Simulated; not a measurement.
## Relaxation: SbSBr

Run with:

```bash
dft run input.yaml --threads 2 --pin off --max-ram 3584MiB --backend cpu --events-out ev --progress --plain --runs-dir out
```

input.yaml:

```yaml
crystal:
  lattice:
    - [8.31694452, 0.0, 0.0]
    - [0.0, 9.85749236, 0.0]
    - [0.0, 0.0, 3.99736922]
  atoms:
    - { symbol: Sb, position: [0.1205, 0.1326, 0.25] }
    - { symbol: Sb, position: [0.8795, 0.8674, 0.75] }
    - { symbol: Sb, position: [0.6205, 0.3674, 0.25] }
    - { symbol: Sb, position: [0.3795, 0.6326, 0.75] }
    - { symbol: Br, position: [0.5133, 0.8227, 0.25] }
    - { symbol: Br, position: [0.4867, 0.1773, 0.75] }
    - { symbol: Br, position: [0.0133, 0.6773, 0.25] }
    - { symbol: Br, position: [0.9867, 0.3227, 0.75] }
    - { symbol: S, position: [0.8376, 0.0456, 0.25] }
    - { symbol: S, position: [0.1624, 0.9544, 0.75] }
    - { symbol: S, position: [0.3376, 0.4544, 0.25] }
    - { symbol: S, position: [0.6624, 0.5456, 0.75] }
  symmetry: { tolerance: 0.0003 }
kpoints:
  mp_grid: { grid: [3, 3, 7], shift: [0, 0, 0] }
magnetization:
  spin_polarized: false
scf:
  occupations: { method: gaussian, width: 0.2193 }
  lower_state_search: "off"
hamiltonian:
  pseudopotentials: { kind: paw }
  xc: pbesol
basis:
  ecutwfc: 420
  fft_grid_basis: typed
relax:
  max_steps: 80
  cell: { p_target: 0.0 }
  f_tol: 0.03
output:
  forces: true
  stress: true
  eigenvalues: true
  bader: true
  populations: true
  elf: true
  write_potential: true
  volumetric_format: npy
  dos:
    e_range: [-12, 8]
    de: 0.05
    projected: { site_lists: { Br: [Br], S: [S], Sb: [Sb] } }
checkpoint:
  read: saved_state
```

Origin of the cell: a database entry, scaled a little.

The saved state is a converged single point of the same cell.

Steps («new basis» is an SCF on plane waves selected anew at the same cell):

| step | ΔF (meV/atom) | max force component (eV/Å) | P (GPa) | volume (Å³) | SCF iterations | step was |
| --- | --- | --- | --- | --- | --- | --- |
| 1 | 0.0 | 0.170 | -1.66 | 327.72 | 6 | accepted |
| 2 | -3.9 | 0.247 | 0.76 | 314.49 | 6 | accepted |
| 3 | -6.3 | 0.056 | 0.02 | 315.61 | 6 | accepted |
| 4 | -6.6 | 0.031 | -0.03 | 315.25 | 6 | accepted |
| 5 | -6.8 | 0.028 | 0.00 | 314.17 | 6 | accepted |
| 6 | -6.8 | 0.010 | 0.01 | 314.64 | 6 | accepted |
| 7 | -6.7 | 0.010 | 0.01 | 314.64 | 6 | new basis |

Before:

Space group Pnma (No. 62); the run's cell has a = 8.317 Å, b = 9.857 Å, c = 3.997 Å, α = 90.00°, β = 90.00°, γ = 90.00°. Shortest distances: S–Sb 2.50 Å, Br–Sb 2.96 Å, S–S 3.48 Å, Br–S 3.48 Å.

After:

Space group Pnma (No. 62); the run's cell has a = 8.147 Å, b = 9.871 Å, c = 3.913 Å, α = 90.00°, β = 90.00°, γ = 90.00°. Shortest distances: S–Sb 2.50 Å, Br–Sb 2.92 Å, Br–S 3.38 Å, S–S 3.46 Å.

```
CELL_PARAMETERS angstrom
8.14674 0.00000 0.00000
0.00000 9.87108 0.00000
0.00000 0.00000 3.91259
ATOMIC_POSITIONS crystal
Sb 0.12167 0.13293 0.25000
Sb 0.87833 0.86707 0.75000
Sb 0.62167 0.36707 0.25000
Sb 0.37833 0.63293 0.75000
Br 0.52201 0.81858 0.25000
Br 0.47799 0.18142 0.75000
Br 0.02201 0.68142 0.25000
Br 0.97799 0.31858 0.75000
S 0.83348 0.04492 0.25000
S 0.16652 0.95508 0.75000
S 0.33348 0.45508 0.25000
S 0.66652 0.54492 0.75000
```

```
Free energy lowered by  : 6.7 meV/atom
Volume change           : -3.99 %
Final pressure          : 0.01 GPa
Relaxation steps listed : 7
Gap on the mesh         : 1.66 eV
```

Caveats: no spin-orbit coupling, though heavy elements are present; the relaxation held the start's symmetry, so the end may be a saddle point; wide smearing.

The run took 2.7 min on 2 threads of Arm Neoverse V1, with other jobs on the host, peak memory 0.79 GiB, from a saved density.
